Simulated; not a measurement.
**Point defect: O interstitial in AlP**

These are results of an electronic-structure code, DFT PBE, scalar-relativistic, plane waves, PAW, not measurements. (420 eV cutoff, 2×2×2 k-mesh, shifted by half a step, Gaussian smearing of 0.01 eV, collinear spin in charge -1 alone)

Host crystal, relaxed:

```cif
data_structure
_symmetry_space_group_name_H-M 'P 1'
_symmetry_Int_Tables_number 1
_cell_length_a 3.8876
_cell_length_b 3.8876
_cell_length_c 6.3808
_cell_angle_alpha 90.000
_cell_angle_beta 90.000
_cell_angle_gamma 120.000
_cell_volume 83.52
loop_
_atom_site_label
_atom_site_type_symbol
_atom_site_fract_x
_atom_site_fract_y
_atom_site_fract_z
_atom_site_occupancy
Al1 Al 0.33333 0.66667 0.00005 1
Al2 Al 0.66667 0.33333 0.50005 1
P1 P 0.33333 0.66667 0.37495 1
P2 P 0.66667 0.33333 0.87495 1
```

Supercell of 36 atoms, rows in host cell vectors: 1 -1 1; 1 2 1; -2 -1 1. Atoms relax at the host's cell from a start displaced at random by 0.06 Å near the defect, so other minima may exist. The cell is small, so energies carry finite-size errors of tenths of an eV. The host's Kohn–Sham gap is 1.96 eV. Atoms are taken from and returned to the elements' standard states. Charged cells are corrected for image charges with the computed static dielectric tensor (mean 10.5) and aligned with the host's potential at far atoms (alignment terms reach 0.17 eV). No band-filling term is added, and the Fermi level counts from the host's valence band top.

Defect: O interstitial set at (0.000, 0.000, 0.179) of the host cell. In charges 0, -1, -2 some atom moved by up to 0.7 Å, so the relaxed defect can differ in kind from the start. Before relaxation its nearest neighbours are 3 Al at 2.52 Å, 3 P at 2.57 Å, 3 P at 2.96 Å.

| charge | E_f at the valence band top (eV) | over the neutral state (eV) | moment (μB) | largest move (Å) | atoms near the site |
| --- | --- | --- | --- | --- | --- |
| 0 | 0.12 | 0.00 | 0.00 | 0.66 | 3 Al at 1.82 Å |
| -1 | 0.32 | 0.21 | 1.00 | 0.65 | 2 Al at 1.83 Å, 1 Al at 1.84 Å |
| -2 | 1.00 | 0.88 | 0.00 | 0.65 | 3 Al at 1.85 Å |

Among the charges computed the stable one is 0 at the valence band top, changing to -1 at 0.21 eV, changing to -2 at 0.67 eV. In charge 0, -1 the cell has partly filled bands: a level of the defect may be part filled, the carrier may sit in the host's bands, or levels may cross between the k points, so transitions that involve it are doubtful. Other sites of the defect weren't tried.

Run times: 7 of the runs behind this needed 1.9 s to 3.3 min of wall time each (median 39 s), on 1 to 4 threads of AMD EPYC 7R43 (Zen 3) or Arm Neoverse V2 (where recorded). Of these: PBE single point (36 atoms), 12 s on 4 threads; PBE relaxation (3 runs, 37 atoms), 76 s to 3.3 min each on 4 threads. Launch command of the longest: `dft run input.yaml --threads 4 --pin off --max-ram 10240MiB --backend cpu --events-out ev --progress --plain --runs-dir out`. Each time covers all that its run computed. Some machines were shared, so the times are rough. The program was a development build.
